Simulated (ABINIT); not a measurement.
The system is TiTeSe.

```
Te Se Ti
1.0
     3.68513    0.00000    0.00000
    -1.84256    3.19141    0.00000
     0.00000    0.00000    6.63475
Te Se Ti
1 1 1
Direct
  0.66667 0.33333 0.25167
  0.33333 0.66667 0.76962
  0.00000 0.00000 0.97872
```

The cell comes from a database or a generator and needn't be the stable form of this composition.

```yaml
Program: ABINIT 10.8.3 (patched build)
Task: relaxation of cell and atoms
Functional: PBE
Dispersion: D4
Potentials_or_basis: JTH PAW PBE v2.0
Cutoff: 408 eV
k_mesh: 8 × 8 × 4
Occupations: fermi-dirac, width 0.05 eV
Spin: no spin polarisation
```

At the start: pressure -1.5 GPa; volume 26.01 Å³/atom.

Problem. How do energy, volume and symmetry change on relaxing?

Solution. Over 12 steps the energy falls by 18.5 meV/atom and the volume is 23.67 Å³/atom (-9.0 %); space group P3m1 (No. 156, to 0.05 Å).

The path:
```tsv
step	energy change (eV)	largest force (eV/Å)	pressure (GPa)	volume (Å³)
1	0.0000	0.2017	-1.52	78.03
2	-0.0036	0.1963	-1.38	77.76
3	-0.0297	0.3780	0.37	74.27
4	-0.0334	0.3426	0.45	73.76
5	-0.0417	0.0687	0.23	72.45
6	-0.0427	0.0538	-0.01	72.62
7	-0.0440	0.0870	-0.35	72.83
8	-0.0459	0.1098	-0.62	72.87
9	-0.0496	0.1505	-0.93	72.57
10	-0.0531	0.1414	-0.88	71.84
11	-0.0550	0.0906	-0.50	71.30
12	-0.0556	0.0526	-0.11	71.02
```

Final structure:
```xyz
3
Lattice="3.6071 0.0000 0.0000 -1.8035 3.1238 0.0000 0.0000 0.0000 6.3026" Properties=species:S:1:pos:R:3 pbc="T T T"
Te    1.8035    1.0413    1.7127
Se    0.0000    2.0825    4.7279
Ti    0.0000    0.0000    6.1646
```

Caveat: the log and the count of SCF iterations are those of the last ABINIT call alone.

Run time: the PBE+D4 cell relaxation behind this (3 atoms in its input) took 6.6 min on one thread of Arm Neoverse V1. The host was shared with other jobs.
